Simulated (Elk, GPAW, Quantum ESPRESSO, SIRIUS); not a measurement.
**Equation of state of RhIn under PBEsol**

It takes space group Pm-3m (No. 221, cubic). The conventional cell has a = 3.196 Å, b = 3.196 Å, c = 3.196 Å, α = 90.00°, β = 90.00°, γ = 90.00°. In (site symmetry m-3m) is surrounded by 8 Rh at 2.77 Å. Rh (site symmetry m-3m) has 8 In at 2.77 Å as nearest neighbours.

The cell was scaled at fixed shape and fractions and run with Elk, all-electron APW+lo, large basis; PBEsol, k mesh 8 × 8 × 8 on the cell of 2 atoms, fermi-dirac occupations of 0.05 eV, no spin polarisation, no spin-orbit coupling. Energies are those that the program minimises, any entropy of the smearing included. For a metal such a mesh isn't converged to the digits shown.

| V (Å³/atom) | energy over the lowest row (meV/atom) |
| --- | --- |
| 15.3433 | 27.95 |
| 15.6697 | 10.23 |
| 15.9962 | 1.23 |
| 16.3226 | 0.00 |
| 16.6491 | 5.65 |
| 16.9755 | ? |
| 17.3020 | 34.53 |

Q: Fit the third-order Birch-Murnaghan form, give V0, B0 and B′, and predict the energy left open.

A: With y = (V0/V)^(2/3), E = E0 + (9 V0 B0/16) [(y - 1)³ B′ + (y - 1)² (6 - 4y)]. Least squares through the rows shown give V0 = 16.2135 Å³/atom, E0 = -0.39 meV, B0 = 174.2 GPa (1 eV/Å³ = 160.218 GPa) and B′ = 4.97, with a largest miss of 0.01 meV. At V = 16.9755 the form with these constants gives 17.38 meV; the run gave 17.43 meV an atom. Other set-ups at this level, from all their volumes (Å³/atom, GPa): GPAW, PAW data sets generated for this functional: V0 16.285, B0 172.4; Quantum ESPRESSO, GBRV 1.5 PBEsol: V0 16.170, B0 174.6; SIRIUS, PseudoDojo 0.4.1 PBEsol standard (scalar relativistic): V0 16.268, B0 173.9.

Wall time of the runs with 2 atoms in the input: PBEsol equation of state in Quantum ESPRESSO, 2.8 min on 2 MPI ranks. The hosts were shared, so the times are rough. Quantum ESPRESSO was version 7.5.
